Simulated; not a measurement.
Crystal: SnAu (Yuanjiangite).

```
Au Sn
1.0
     4.31400    0.00000    0.00000
    -2.15700    3.73603    0.00000
     0.00000    0.00000    5.51200
Au Sn
2 2
Cartesian
  0.0000 0.0000 2.7560
  0.0000 0.0000 0.0000
  2.1570 1.2453 4.1340
  0.0000 2.4907 1.3780
```

Program: an electronic-structure code. Alike in all runs: potentials or basis built-in PAW; no spin polarisation; cell as given; k mesh 4 × 4 × 3; smearing fermi-dirac 0.05 eV; the mesh is coarse, so values aren't converged.

**Question.** Order these runs on this cell by their pressure, lowest first.
A. level HF; cutoff (eV) 420
B. level r2SCAN50; cutoff (eV) 500
C. level HSE06; cutoff (eV) 420; points for each segment of the path 4

**Answer.** B (-0.4 GPa), C (3.7 GPa), A (9.2 GPa).

Caveats: all runs use coarse meshes; the PAW data sets come from PBE, with cores solved anew for the run's functional, which leaves a small shift of forces and pressure; the thresholds are loose for stress.

Cost: 3 timed runs behind this (inputs of 4 atoms) took 33 s to 2.8 min of wall time each, on 2 threads of AMD EPYC 7R13 (Zen 3) or Intel Xeon Platinum 8488C (Sapphire Rapids). The hosts were shared with other jobs. The program was a development build.
